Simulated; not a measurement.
Crystal: AlAs.

```xyz
2
Lattice="0.0000 2.8304 2.8304 2.8304 0.0000 2.8304 2.8304 2.8304 0.0000" Properties=species:S:1:pos:R:3 pbc="T T T"
As    4.2456    4.2456    4.2456
Al    0.0000    0.0000    0.0000
```

Base run:

| Property | Result |
| --- | --- |
| Program | unnamed code |
| Functional | PBE |
| Potentials or basis | built-in PAW |
| Cutoff | 420 eV (not typed: the program's choice for these potentials) |
| k mesh | 8 × 8 × 8 |
| Occupations | fermi-dirac, width 0.05 eV |
| Spin | no spin polarisation |

Its results: band gap on the k mesh 1.44 eV, indirect (least direct gap 2.05 eV); pressure 2.6 GPa.

**Question.** The run is repeated on the same cell with these changes: functional from PBE to LDA. What comes out?

**Answer.** Band gap on the k mesh 1.35 eV, indirect (least direct gap 1.85 eV); pressure -1.2 GPa.

LDA binds more tightly than PBE, so the same cell stands under less pressure.

Caveats: the PAW data sets come from PBE, with cores solved anew for the run's functional, which leaves a small shift of forces and pressure (some runs).

Wall times with 2 atoms in the input: PBE single point, 1.9 s on one thread of Intel Xeon at 2.3 GHz; LDA band structure, 2.2 s on 2 threads of Intel Xeon Platinum 8375C (Ice Lake). The times give a sense of scale, and aren't a controlled comparison. The hosts were shared, and the program was a development build.
